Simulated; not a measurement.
A run of the program:

Contents of input.yaml:

```yaml
crystal:
  lattice:
    - [1.965109438, 1.134556463, 6.4172648725]
    - [-1.965109438, 1.134556463, 6.4172648725]
    - [0.0, -2.269112926, 6.4172648725]
  atoms:
    - { symbol: As, position: [0.871775, 0.883062, 0.869879] }
    - { symbol: Ga, position: [0.500478, 0.4881, 0.501686] }
    - { symbol: Ga, position: [-0.008433, 0.01256, 0.009583] }
    - { symbol: P, position: [0.369136, 0.374048, 0.38261] }
kpoints:
  mp_grid: { grid: [8, 8, 8] }
scf:
  occupations: { method: fermi_dirac, width: 0.05 }
hamiltonian:
  xc: pbe
  pseudopotentials: { kind: all_electron, lapw: { basis_error: 0.001 } }
output:
  forces: true
  stress: true
  eigenvalues: true
  populations: true
```

Potentials or basis: all-electron LAPW, scalar-relativistic.

The run is started by

```console
$ dft run input.yaml --threads 2 --pin off --max-ram 6144MiB --backend cpu --events-out ev --progress --plain --runs-dir out
```

Hardware: 2 threads of Arm Neoverse N1, on a shared host.

**Question.** Estimate the wall time of this run.

**Answer.** Run time: 13 min on 2 threads of Arm Neoverse N1, on a shared host, peak memory 2.3 GiB. Counts: scf iterations 11, plane waves 1219, k points 260, bands 47.
